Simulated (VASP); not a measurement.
Crystal: BaC2.

```xyz
3
Lattice="-2.2035 2.2035 3.6345 2.2035 -2.2035 3.6345 2.2035 2.2035 -3.6345" Properties=species:S:1:pos:R:3 pbc="T T T"
Ba    0.0000    0.0000    0.0000
C     0.0000    0.0000    3.0020
C     0.0000    0.0000    4.2670
```

The cell comes from a database or a generator and needn't be the stable form of this composition.

* Program: VASP 6.6.1
* Task: relaxation of cell and atoms
* Functional: PBEsol
* Potentials or basis: VASP PAW PBE potentials, release 64 (Ba_sv, C)
* Cutoff: 600 eV
* k mesh: 9 × 9 × 9
* Occupations: fermi-dirac, width 0.05 eV
* Spin: no spin polarisation

At the start: pressure -1.8 GPa; volume 23.53 Å³/atom.

Q: Where does the relaxation end?

A: Over 11 steps the energy falls by 6.1 meV/atom and the volume is 22.53 Å³/atom (-4.2 %); space group I4/mmm (No. 139, to 0.05 Å).

Step by step:
| step | energy change (eV) | largest force (eV/Å) | pressure (GPa) | volume (Å³) |
| --- | --- | --- | --- | --- |
| 1 | 0.0000 | 0.0368 | -1.77 | 70.59 |
| 2 | -0.0131 | 0.8078 | 0.47 | 67.96 |
| 3 | -0.0133 | 0.7183 | 0.19 | 68.26 |
| 4 | -0.0180 | 0.0018 | 0.04 | 67.50 |
| 5 | -0.0180 | 0.0168 | 0.03 | 67.49 |
| 6 | -0.0181 | 0.0207 | 0.01 | 67.50 |
| 7 | -0.0182 | 0.0328 | -0.05 | 67.55 |
| 8 | -0.0182 | 0.0575 | -0.18 | 67.65 |
| 9 | -0.0183 | 0.0490 | -0.12 | 67.62 |
| 10 | -0.0183 | 0.0669 | -0.02 | 67.59 |
| 11 | -0.0183 | 0.0116 | -0.07 | 67.60 |

Final structure:
```yaml
crystal:
  lattice:
    - [-2.16675, 2.16675, 3.59997]
    - [2.16675, -2.16675, 3.59997]
    - [2.16675, 2.16675, -3.59997]
  atoms:
    - { symbol: Ba, position: [0.00000, 0.00000, 0.00000] }
    - { symbol: C, position: [0.41226, 0.41226, 0.00000] }
    - { symbol: C, position: [0.58774, 0.58774, 0.00000] }
```

Caveat: the PAW data sets were made with another functional, which shifts forces and pressure a little.

The PBEsol cell relaxation behind this (3 atoms in its input) took 2.9 min (wall time) on one MPI rank of Intel Xeon 6975P-C (Granite Rapids). Command: `mpirun -np 1 vasp_std > vasp.out`. The host was shared, so the time is rough.
